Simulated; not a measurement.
**139La NMR of the central transition in La₆ZnSi₂S₁₄**

Cell: a Materials Project structure (computed, not necessarily an observed phase), atoms as given.

```yaml
crystal:
  lattice:
    - [10.37303, 0.00000, 0.00000]
    - [-5.18652, 8.98331, 0.00000]
    - [0.00000, 0.00000, 5.77587]
  atoms:
    - { symbol: La, position: [0.97720, 0.54452, 0.25125] }
    - { symbol: La, position: [0.45548, 0.43268, 0.25125] }
    - { symbol: La, position: [0.56732, 0.02280, 0.25125] }
    - { symbol: La, position: [0.68924, 0.78892, 0.75087] }
    - { symbol: La, position: [0.21108, 0.90033, 0.75087] }
    - { symbol: La, position: [0.09967, 0.31076, 0.75087] }
    - { symbol: Zn, position: [0.33333, 0.66667, 0.48794] }
    - { symbol: Si, position: [0.66667, 0.33333, 0.83549] }
    - { symbol: Si, position: [0.00000, 0.00000, 0.33720] }
    - { symbol: S, position: [0.66667, 0.33333, 0.47118] }
    - { symbol: S, position: [0.00000, 0.00000, 0.97243] }
    - { symbol: S, position: [0.09020, 0.58351, 0.72991] }
    - { symbol: S, position: [0.41649, 0.50669, 0.72991] }
    - { symbol: S, position: [0.49331, 0.90980, 0.72991] }
    - { symbol: S, position: [0.57608, 0.74790, 0.25054] }
    - { symbol: S, position: [0.25210, 0.82818, 0.25054] }
    - { symbol: S, position: [0.17182, 0.42392, 0.25054] }
    - { symbol: S, position: [0.80926, 0.25829, 0.97679] }
    - { symbol: S, position: [0.74171, 0.55097, 0.97679] }
    - { symbol: S, position: [0.44903, 0.19074, 0.97679] }
    - { symbol: S, position: [0.85796, 0.07563, 0.47788] }
    - { symbol: S, position: [0.92437, 0.78232, 0.47788] }
    - { symbol: S, position: [0.21768, 0.14204, 0.47788] }
```

Atoms are numbered from 1 in the order listed; like atoms form one site, named after its first atom.

Level of theory: DFT, PBE, plane waves and PAW, scalar-relativistic, 420 eV cutoff, Γ-centred 3×3×5 k-points, Fermi–Dirac smearing 0.02 eV.

139La has I = 7/2 and Q = 206.0 mb (Pyykkö 2018); at 7.05 T its Larmor frequency is ν₀ = 42.7 MHz (from the bare nuclear moment; shielding lowers the observed one by a per cent or two). Only the quadrupole interaction is simulated: positions count from each site's isotropic chemical shift, and shift anisotropy, dipolar and J coupling are left out.

Simulated pattern of one La site (static powder, Gaussian broadening 20 kHz):

offset (kHz), height and a bar:
```
   -652.2          0 
   -619.8          1 
   -587.3         19 ######
   -554.9         26 ########
   -522.4         27 ########
   -489.9         28 ########
   -457.5         29 #########
   -425.0         30 #########
   -392.6         31 #########
   -360.1         33 ##########
   -327.7         34 ##########
   -295.2         36 ###########
   -262.7         38 ###########
   -230.3         41 ############
   -197.8         44 #############
   -165.4         47 ##############
   -132.9         52 ################
   -100.5         59 ##################
    -68.0         69 #####################
    -35.5         92 ############################
     -3.1         94 ############################
     29.4        100 ##############################
     61.8         71 #####################
     94.3         38 ############
    126.7         30 #########
    159.2         28 ########
    191.7         26 ########
    224.1         24 #######
    256.6         23 #######
    289.0         17 #####
    321.5          1 
    353.9          0
```

**Question.** Which |C_Q| and η does the pattern imply?

**Answer.** The pattern spans 895 kHz before broadening and its centre of gravity is at -120 kHz, which fixes P_Q; the places of the horns and steps fix η. That gives P_Q = 44.8 MHz, |C_Q| = 39.6 MHz and η = 0.91, the values that the calculation gives site La4 (8 S at 2.88–3.12 Å). The other sites have |C_Q| = 44.3 MHz. The sign of C_Q can't be read from the pattern.

Without spin–orbit coupling (the program notes it for La) the gradients can shift by some per cent, and by up to a factor of two, as the program warns.

The run behind this (23 atoms in its input) took 1.7 min of wall time on one thread of Intel Xeon 6975P-C (Granite Rapids). Command: `dft run input.yaml --threads 1 --pin off --max-ram 2560MiB --backend cpu --events-out ev --progress --plain --runs-dir out`. The host was shared with other jobs. The program was a development build.
